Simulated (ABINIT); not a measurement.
# TaC (Fm-3m) in ABINIT: notebook, part 2 of 2

ABINIT 10.8.3 (patched build). The steps go on from the part before.

**3. Projected density of states, PBE+U**

File run.abi:

```
# Datasets: ground state, then fixed potential
ndtset 2

# Pseudopotentials
pp_dirpath "./"
pseudos "Ta.GGA_PBE-JTH.xml, C.GGA_PBE-JTH.xml"

# Structure
acell 3*1.0 Angstrom
rprim
     0.0000000000     2.2230000000     2.2230000000
     2.2230000000     0.0000000000     2.2230000000
     2.2230000000     2.2230000000     0.0000000000
ntypat 2
znucl 73 6
natom 2
typat 1 2
xcart
     0.0000000000     0.0000000000     0.0000000000
     2.2230000000     2.2230000000     2.2230000000 Angstrom

# Plane-wave basis
ecut 517.016339 eV
pawecutdg 38.0
pawxcdev 0

# Exchange and correlation
ixc 11

# Bands and occupations
occopt 3
tsmear 0.00183747

# DFT+U
usepawu 1
lpawu 2 -1
upawu 2.0 0.0 eV
jpawu 0.0 0.0 eV

# SCF cycle
nstep 100

# Output
iomode 3
prtwf 0
prteig 0
prtebands 0
enunit 2
prtden1 1
prtvha1 1
prtvclmb1 1
prtpot1 1

# Dataset 1
kptopt1 1
ngkpt1 10 10 10
nshiftk1 1
shiftk1 0.0 0.0 0.0
nband1 13
tolvrs1 1.0e-9

# Dataset 2: density of states
iscf2 -3
getden2 1
nband2 17
nbdbuf2 4
tolwfr2 1.0e-10
kptopt2 1
ngkpt2 14 14 14
nshiftk2 1
shiftk2 0.0 0.0 0.0
prtdos2 3
dosdeltae2 0.02 eV
natsph 2
iatsph 1 2
```

Potentials or basis: JTH PAW PBE v2.0.

Launch:

```sh
$ abinit run.abi > log 2>&1
```

run.abo:

```text
.Version 10.8.3 of ABINIT
 DATASET    1 : space group Fm -3 m (#225); Bravais cF (face-center cubic)
================================================================================
 Values of the parameters that define the memory need for DATASET  1.
     intxc =       0    ionmov =       0      iscf =      17    lmnmax =      18
     lnmax =       6     mgfft =      24  mpssoang =       3    mqgrid =    3001
     natom =       2  nloc_mem =       2    nspden =       1   nspinor =       1
    nsppol =       1      nsym =      48    n1xccc =       1    ntypat =       2
    occopt =       3   xclevel =       2
       mpw =         600          nfft =       13824          nkpt =          47
 PAW method is used; the additional fine FFT grid is defined by:
   mgfftf=        36    nfftf =     46656
================================================================================
================================================================================

 DATASET    2 : space group Fm -3 m (#225); Bravais cF (face-center cubic)
================================================================================
 Values of the parameters that define the memory need for DATASET  2.
     intxc =       0    ionmov =       0      iscf =      -3    lmnmax =      18
     lnmax =       6     mgfft =      24  mpssoang =       3    mqgrid =    3001
     natom =       2  nloc_mem =       2    nspden =       1   nspinor =       1
    nsppol =       1      nsym =      48    n1xccc =       1    ntypat =       2
    occopt =       3   xclevel =       2
       mpw =         598          nfft =       13824          nkpt =         104
 PAW method is used; the additional fine FFT grid is defined by:
   mgfftf=        36    nfftf =     46656
================================================================================
================================================================================

--------------------------------------------------------------------------------
------------- Echo of variables that govern the present computation ------------
--------------------------------------------------------------------------------
 -outvars: echo values of preprocessed input variables --------
            acell      1.8897261259E+00  1.8897261259E+00  1.8897261259E+00 Bohr
              amu      1.80947900E+02  1.20110000E+01
        dosdeltae1     0.00000000E+00 Hartree
        dosdeltae2     7.34986444E-04 Hartree
             ecut      1.90000000E+01 Hartree
           enunit           2
           getden1          0
           getden2          1
           iatsph2       1    2
             iscf1         17
             iscf2         -3
                       outvar_i_n : Printing only first  50 k-points.
              ixc          11
           jdtset        1    2
                       outvar_i_n : Printing only first  50 k-points.
         kptrlatt1      10    0    0      0   10    0      0    0   10
         kptrlatt2      14    0    0      0   14    0      0    0   14
          kptrlen1     5.94091485E+01
          kptrlen2     8.31728079E+01
            lpawu           2      -1
            natom           2
           natsph2       2
            nband1         13
            nband2         17
           nbdbuf1          0
           nbdbuf2          4
           ndtset           2
            ngfft          24      24      24
          ngfftdg          36      36      36
             nkpt1         47
             nkpt2        104
            nstep         100
             nsym          48
           ntypat           2
                       prtocc : prtvol=0, do not print more k-points.
           occopt           3
        pawecutdg      3.80000000E+01 Hartree
         pawxcdev           0
           prtdos1          0
           prtdos2          3
        prtebands           0
           prteig           0
[... 323 lines left out ...]
- [  4.2008612,   0.0000000,   4.2008612, ]
- [  4.2008612,   4.2008612,   0.0000000, ]
lattice_lengths: [   5.94091,    5.94091,    5.94091, ]
lattice_angles: [ 60.000,  60.000,  60.000, ] # degrees, (23, 13, 12)
lattice_volume:   1.4826717E+02
convergence: {deltae:  0.000E+00, res2:  0.000E+00, residm:  9.987E-11, diffor:  0.000E+00, }
etotal    :  -6.47006270E+01
entropy   :   0.00000000E+00
fermie    :   1.96060975E-01
cartesian_stress_tensor: null
pressure_GPa: null
xred      :
- [  0.0000E+00,   0.0000E+00,   0.0000E+00, Ta]
- [  5.0000E-01,   5.0000E-01,   5.0000E-01,  C]
cartesian_forces: null
force_length_stats: {min: null, max: null, mean: null, }
...

 Integrated electronic density in atomic spheres:
 ------------------------------------------------
 Atom  Sphere_radius  Integrated_density
    1        2.41973         10.66515631
    2        1.50737          2.51522658

 ---------- DFT+U DATA ---------------------------------------------------

 ====== For Atom     1, occupations for correlated orbitals. lpawu =   2

 == Occupation matrix for correlated orbitals:

 Up component only...
     0.18887    0.00000    0.00000    0.00000    0.00000
     0.00000    0.18887    0.00000    0.00000    0.00000
     0.00000    0.00000    0.23202    0.00000    0.00000
     0.00000    0.00000    0.00000    0.18887    0.00000
     0.00000    0.00000    0.00000    0.00000    0.23202

================================================================================

 ----iterations are completed or convergence reached----

 Mean square residual over all n,k,spin=   48.624E-12; max=  99.869E-12
 reduced coordinates (array xred) for    2 atoms
       0.000000000000      0.000000000000      0.000000000000
       0.500000000000      0.500000000000      0.500000000000

 cartesian coordinates (angstrom) at end:
    1      0.00000000000000     0.00000000000000     0.00000000000000
    2      2.22300000000000     2.22300000000000     2.22300000000000
 length scales=  1.889726125908  1.889726125908  1.889726125908 bohr
              =  1.000000000000  1.000000000000  1.000000000000 angstroms
 Eigenvalues (hartree) for nkpt= 104  k points:
 kpt#   1, nband= 17, wtk=  0.00036, kpt=  0.0000  0.0000  0.0000 (reduced coord)
  -2.35313   -1.11134   -1.11134   -1.11134   -0.35994    0.14667    0.14667    0.14667
   0.17003    0.17003    0.17003    0.22035    0.22035    0.42996    0.55141    1.07447
   1.07450
      occupation numbers for kpt#   1
   2.00000    2.00000    2.00000    2.00000    2.00000    2.00000    2.00000    2.00000
   2.00000    2.00000    2.00000    0.00000    0.00000    0.00000    0.00000    0.00000
   0.00000
 prteigrs : prtvol=0 or 1, do not print more k-points.

 Eigenvalues (   eV  ) for nkpt= 104  k points:
 kpt#   1, nband= 17, wtk=  0.00036, kpt=  0.0000  0.0000  0.0000 (reduced coord)
 -64.03193  -30.24121  -30.24121  -30.24121   -9.79451    3.99118    3.99118    3.99118
   4.62673    4.62673    4.62673    5.99592    5.99592   11.69989   15.00457   29.23791
  29.23853
 prteigrs : prtvol=0 or 1, do not print more k-points.

--- !EnergyTerms
iteration_state     : {dtset: 2, }
comment             : Components of total free energy in Hartree
kinetic             :  9.26933790597886E+00
hartree             :  7.60256655173520E+00
xc                  : -1.03545701566843E+01
Ewald energy        : -5.72222969896770E+01
psp_core            :  9.31978355511556E+00
local_psp           : -8.03569359098274E+00
PAW spherical_terms : -1.52798801316847E+01
internal            : -6.47007528561990E+01
'-kT*entropy'       : -2.71940474928694E-04
total_energy        : -6.47010247966740E+01
total_energy_eV     : -1.76060457625309E+03
...

--- !EnergyTermsDC
iteration_state     : {dtset: 2, }
comment             : '"Double-counting" decomposition of free energy'
band_energy         : -1.17690628151668E+01
Ewald energy        : -5.72222969896770E+01
psp_core            :  9.31978355511556E+00
xc_dc               : -1.16600250348055E+01
PAW spherical_terms :  6.63171167507127E+00
internal            : -6.46998896094624E+01
'-kT*entropy'       : -2.71940474928694E-04
total_energy_dc     : -6.47001615499374E+01
total_energy_dc_eV  : -1.76058108611271E+03
...

--- !EnergyTermsWithPAWCore
iteration_state     : {dtset: 2, }
comment             : 'Components of total free energy, including PAW core contributions'
Total energy        : -1.56430034427019E+04
Total energy DC     : -1.56430025794551E+04
Total energy (eV)   : -4.25667808726571E+05
Total energy DC (eV): -4.25667785236430E+05
...

== END DATASET(S) ==============================================================
================================================================================

 -outvars: echo values of variables after computation  --------
            acell      1.8897261259E+00  1.8897261259E+00  1.8897261259E+00 Bohr
           etotal1    -6.4700627034E+01
           etotal2    -6.4700627034E+01
            fcart1    -0.0000000000E+00 -0.0000000000E+00 -0.0000000000E+00
                      -0.0000000000E+00 -0.0000000000E+00 -0.0000000000E+00
            rprim      0.0000000000E+00  2.2230000000E+00  2.2230000000E+00
                       2.2230000000E+00  0.0000000000E+00  2.2230000000E+00
                       2.2230000000E+00  2.2230000000E+00  0.0000000000E+00
           strten1    -4.0960295021E-04 -4.0960295021E-04 -4.0960295021E-04
                       0.0000000000E+00  0.0000000000E+00  0.0000000000E+00
           xangst      0.0000000000E+00  0.0000000000E+00  0.0000000000E+00
                       2.2230000000E+00  2.2230000000E+00  2.2230000000E+00
             xred      0.0000000000E+00  0.0000000000E+00  0.0000000000E+00
                       5.0000000000E-01  5.0000000000E-01  5.0000000000E-01
 Calculation completed.
```

Results:

```
Free energy                                           : -1760.5938 eV
Pressure                                              : 12.1 GPa
Band gap on the k mesh                                : none (metal or under the smearing width)
Valence electrons inside the program's atomic spheres : Ta 10.67; C 2.52
```

States per cell in windows of 0.5 eV (zero at the Fermi level; states under -8 eV left out):
```
from (eV)  total  Ta1 d  C2 p  Ta1 p  Ta1 s  C2 s  Ta1 f
     -8.0   0.19   0.03  0.03   0.00   0.02  0.00   0.00
     -7.5   0.35   0.06  0.07   0.01   0.03  0.01   0.00
     -7.0   0.40   0.07  0.08   0.01   0.03  0.01   0.00
     -6.5   0.40   0.08  0.09   0.02   0.03  0.01   0.00
     -6.0   0.26   0.05  0.06   0.02   0.01  0.00   0.00
     -5.5   1.14   0.30  0.28   0.07   0.00  0.01   0.00
     -5.0   1.36   0.42  0.32   0.06   0.00  0.00   0.01
     -4.5   0.67   0.21  0.17   0.02   0.00  0.00   0.01
     -4.0   0.40   0.12  0.11   0.01   0.00  0.00   0.01
     -3.5   0.28   0.08  0.08   0.01   0.00  0.00   0.01
     -3.0   0.19   0.05  0.06   0.01   0.00  0.00   0.00
     -2.5   0.09   0.02  0.03   0.00   0.00  0.00   0.00
     -2.0   0.16   0.04  0.04   0.01   0.00  0.00   0.00
     -1.5   0.22   0.08  0.04   0.01   0.00  0.00   0.01
     -1.0   0.27   0.12  0.04   0.00   0.00  0.00   0.01
     -0.5   0.28   0.13  0.04   0.00   0.00  0.00   0.01
      0.0   0.32   0.16  0.04   0.00   0.00  0.00   0.01
      0.5   0.39   0.21  0.05   0.00   0.00  0.00   0.01
      1.0   0.46   0.26  0.05   0.00   0.01  0.00   0.01
      1.5   0.41   0.25  0.04   0.00   0.00  0.00   0.01
      2.0   0.61   0.38  0.06   0.00   0.01  0.01   0.01
      2.5   0.83   0.57  0.07   0.00   0.01  0.01   0.01
      3.0   0.87   0.60  0.08   0.00   0.01  0.01   0.01
      3.5   0.82   0.55  0.09   0.00   0.02  0.01   0.01
      4.0   0.87   0.64  0.07   0.01   0.01  0.01   0.01
      4.5   0.30   0.17  0.04   0.01   0.01  0.01   0.01
      5.0   0.33   0.18  0.04   0.01   0.02  0.01   0.01
      5.5   0.33   0.17  0.04   0.01   0.02  0.02   0.01
      6.0   0.33   0.15  0.04   0.01   0.01  0.02   0.01
      6.5   0.52   0.23  0.05   0.02   0.02  0.05   0.01
      7.0   0.50   0.23  0.04   0.02   0.03  0.06   0.01
      7.5   0.63   0.25  0.06   0.03   0.02  0.07   0.02
```

Eigenvalues of the final occupation matrices:
| site | spin | trace | eigenvalues |
| --- | --- | --- | --- |
| atom 1 | 1 | 1.03 | 0.19 0.19 0.19 0.23 0.23 |

Caveat: U without spin polarisation on a metal has little footing; the U is typed as a test and isn't derived for this compound. Spin-orbit coupling is left out, which matters for the levels of Ta.
